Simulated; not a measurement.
# HfSeS: the cost of one run

Computed with an electronic-structure code (DFT PBE+D3(BJ), scalar-relativistic, plane waves, PAW, unless a step's input says otherwise).

**1. The structure to begin with**

It takes space group P3m1 (No. 156, trigonal). The conventional cell has a = 3.702 Å, b = 3.702 Å, c = 29.256 Å, α = 90.00°, β = 90.00°, γ = 120.00°. S (site symmetry 3m) has 3 Hf at 2.54 Å as nearest neighbours. Hf (site symmetry 3m) is surrounded by 3 S at 2.54 Å and 3 Se at 2.67 Å. Se (site symmetry 3m) has 3 Hf at 2.67 Å as nearest neighbours.

Coordinates:

```
CELL_PARAMETERS angstrom
3.70204 0.00000 0.00000
-1.85102 3.20606 0.00000
0.00000 0.00000 29.25566
ATOMIC_POSITIONS crystal
S 0.33333 0.66667 0.34181
Hf 0.66667 0.33333 0.38879
Se 0.00000 0.00000 0.44342
S 0.33333 0.66667 0.55658
Hf 0.66667 0.33333 0.60356
Se 0.00000 0.00000 0.65819
```

Two layers cut from the bulk, bulk lattice in the plane.

**2. Relaxing the atoms**

Input file input.yaml:

```yaml
crystal:
  lattice:
    - [3.70204077, 0.0, 0.0]
    - [-1.85102038, 3.20606135, 0.0]
    - [0.0, 0.0, 29.2556595067]
  atoms:
    - { symbol: S, position: [0.33333333, 0.66666666, 0.3418142051] }
    - { symbol: Hf, position: [0.66666667, 0.33333334, 0.388789503] }
    - { symbol: Se, position: [0.0, 0.0, 0.4434184144] }
    - { symbol: S, position: [0.33333333, 0.66666666, 0.5565815856] }
    - { symbol: Hf, position: [0.66666667, 0.33333334, 0.6035568835] }
    - { symbol: Se, position: [0.0, 0.0, 0.6581857949] }
basis:
  ecutwfc: 420.0
  fft_grid_basis: typed
kpoints:
  mp_grid: { grid: [9, 9, 1] }
hamiltonian:
  xc: pbe
  dispersion: d3bj
  pseudopotentials: { kind: paw }
scf:
  occupations: { method: gaussian, width: 0.05 }
output:
  forces: true
  eigenvalues: true
efield:
  axis: 3
  dipole_correction: true
  ramp_width: 0.04
relax:
  adjacent_minimum: "off"
  f_tol: 0.04
  max_steps: 40
```

Command:

```sh
$ dft run input.yaml --threads 1 --pin off --max-ram 2211MiB --backend cpu --events-out ev --progress --plain --runs-dir out
```

What time and memory should one allow on 1 thread of Arm Neoverse V2, shared host?

About 90 s, with a peak of 0.59 GiB.
